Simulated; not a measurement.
**HfSiSe: generalised stacking fault**

Theory: DFT PBEsol, scalar-relativistic, plane waves, PAW. Cutoff 420 eV, Γ-centred 13×13×3 k-points, Gaussian smearing of 0.15 eV. Spin–orbit coupling is left out, which can shift energies with elements as heavy as these. No spin polarisation. Energies are free energies at this smearing, counted from the undisturbed cell; pressure is positive in compression.

The undisturbed cell (relaxed at this level; it needn't be the usual structure):

```xyz
12
Lattice="-3.5727 0.0000 0.0000 0.0000 -3.5727 0.0000 0.0000 0.0000 16.5479" Properties=species:S:1:pos:R:3 pbc="T T T"
Hf    0.0000   -1.7864    1.0559
Hf    0.0000   -1.7864    9.3299
Hf   -1.7864    0.0000    5.1065
Hf   -1.7864    0.0000   13.3805
Si    0.0000    0.0000    7.2182
Si    0.0000    0.0000   15.4922
Si   -1.7864   -1.7864    7.2182
Si   -1.7864   -1.7864   15.4922
Se    0.0000   -1.7864    4.0813
Se    0.0000   -1.7864   12.3553
Se   -1.7864    0.0000    2.0811
Se   -1.7864    0.0000   10.3551
```

The cut lies on the cell's a–b face, a (0 0 1) plane (indices in the standard cell, whose axes needn't be the Cartesian ones shown) of area 12.76 Å², between layers 2.11 Å apart. Vector c is tilted by f times 1·a − 1·b (length 5.053 Å) with the atoms' Cartesian places fixed: one unrelaxed fault a cell. The cell is metallic on the mesh throughout.

```csv
f,γ (mJ/m²),"shear traction, the slope of γ along the slip (GPa)"
0.0000,0,0.0
0.1667,1451,23.6
0.3333,1902,-15.6
0.5000,?,0.0
```

(1) Give the withheld values.

## Answers

(1) γ (mJ/m²) at f = 0.5000: 741.

Cost: 4 runs of about 23 core-minutes in all, on Arm Neoverse V1 (shared hosts).